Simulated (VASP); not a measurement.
**MgCN2 under changes of volume**

One of the cells (11.068 Å³/atom); the others are scaled copies at fixed shape and fractional positions:

```
CELL_PARAMETERS angstrom
1.64084 0.94734 4.74691
-1.64084 0.94734 4.74691
0.00000 -1.89468 4.74691
ATOMIC_POSITIONS crystal
Mg 0.00000 0.00000 0.00000
N 0.58660 0.58660 0.58660
N 0.41340 0.41340 0.41340
C 0.50000 0.50000 0.50000
```

The cell comes from a database or a generator and needn't be the stable form of this composition.

- Program: VASP 6.6.1
- Functional: PBE
- Potentials or basis: VASP PAW PBE potentials, release 64 (Mg, N, C)
- Cutoff: 520 eV
- k mesh: 10 × 10 × 10
- Occupations: fermi-dirac, width 0.05 eV
- Spin: no spin polarisation

| volume (Å³/atom) | energy over the lowest point (meV/atom) | pressure (GPa) | gap on the mesh (eV) | largest force (eV/Å) |
| --- | --- | --- | --- | --- |
| 10.200 | 43.06 | 16.4 | 3.95 | 2.402 |
| 10.417 | ? | ? | ? | ? |
| 10.634 | 10.63 | 7.5 | 3.82 | 1.094 |
| 11.068 | 0.00 | 0.3 | 3.70 | 0.049 |
| 11.285 | 1.63 | -2.9 | 3.64 | 0.565 |
| 11.502 | 7.34 | -5.7 | 3.58 | 1.048 |

Question: What does the run at 10.417 Å³/atom give?

Answer: Energy over the lowest point 23.85 meV/atom; pressure 11.7 GPa; gap on the mesh 3.88 eV; largest force 1.725 eV/Å.

Worked out: A Birch-Murnaghan fit of order 3 (a polynomial in V^(-2/3)) to the other rows has its minimum at 11.09 Å³/atom with B0 = V·E''(V) = 167 GPa and B' = 3.9 at fixed shape and positions, which overstates the stiffness. It gives 23.85 meV/atom at 10.417 Å³/atom, against the run's 23.85, and -dE/dV = 11.9 GPa, against 11.7. A straight line through the other rows of the gap, of slope -3.07 eV per unit of ln V, gives 3.88 eV, against the run's 3.88.

Energies are extrapolated to zero smearing.

Caveats: the standard files for N, O and F lose accuracy on very short bonds; forces of over 1 eV/Å show positions far from the minimum, so gaps and moduli don't describe the material at rest (some runs).

A mesh can miss the band edges.

Timing: 6 timed runs behind this (PBE equation of state; inputs of 4 atoms) took 1.8 to 1.9 min of wall time each (median 1.8 min), on one MPI rank of Intel Xeon Platinum 8559C (Emerald Rapids). Launch command: `mpirun -np 1 vasp_std > vasp.out`. The hosts were shared with other jobs.
